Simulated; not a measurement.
## Structures of WCl2: which is lowest?

Plane-wave DFT with scalar-relativistic PAW potentials, cutoff 420 eV, Γ-centred meshes chosen by cell and gap, Gaussian smearing with energies taken to zero width. Every cell was relaxed (cell and atoms) in a run of its own, within the symmetry of its start. Functional: PBE.

Relaxed structures (starts from databases or built by putting these elements on another compound's sites):
A. Fm-3m, 3 atoms in the computed cell, a = 5.929 Å; sites (symmetry × multiplicity) W m-3m × 4, Cl -43m × 8; start: built
B. P6_3/mmc, 6 atoms in the computed cell, a = 3.048 Å, c = 15.565 Å; sites (symmetry × multiplicity) W -6m2 × 2, Cl 3m. × 4; start: built

Problem. Rank them by energy. Could pressure change the order?

Solution.
| structure | group | E − E(lowest) (meV/atom) | V (Å³/atom) | gap on mesh (eV) |
| --- | --- | --- | --- | --- |
| B | P6_3/mmc | 0.0 | 20.87 | 0.00 |
| A | Fm-3m | 383 | 17.37 | 0.68 |

B is lowest, 383 meV/atom under A. A is denser by 3.51 Å³/atom, so pressure favours it: ΔE/ΔV, with ΔE in eV and 1 eV/Å³ = 160.2 GPa, gives about 17 GPa for equal enthalpy if both cells were rigid; at such pressures compression changes ΔV much, so this is a scale only. Without a dispersion term the weakly bound lowest cell is too large, so ΔV and this pressure are artefacts in part: a slight pressure closes the gap between layers first. Other structures may lie lower than all of these, and vibrations aren't counted.

Spin-orbit coupling is left out, which matters for the bands of heavy elements.

Cost: of two timed runs behind this (PBE cell relaxation; inputs of 3 to 6 atoms), the shorter took 5.6 s of wall time and the longer 1.8 min, on one thread of Arm Neoverse V1 or Arm Neoverse V2. Launch command: `dft run input.yaml --threads 1 --pin off --max-ram 2560MiB --backend cpu --events-out ev --progress --plain --runs-dir out`. The hosts were shared, and the program was a development build.
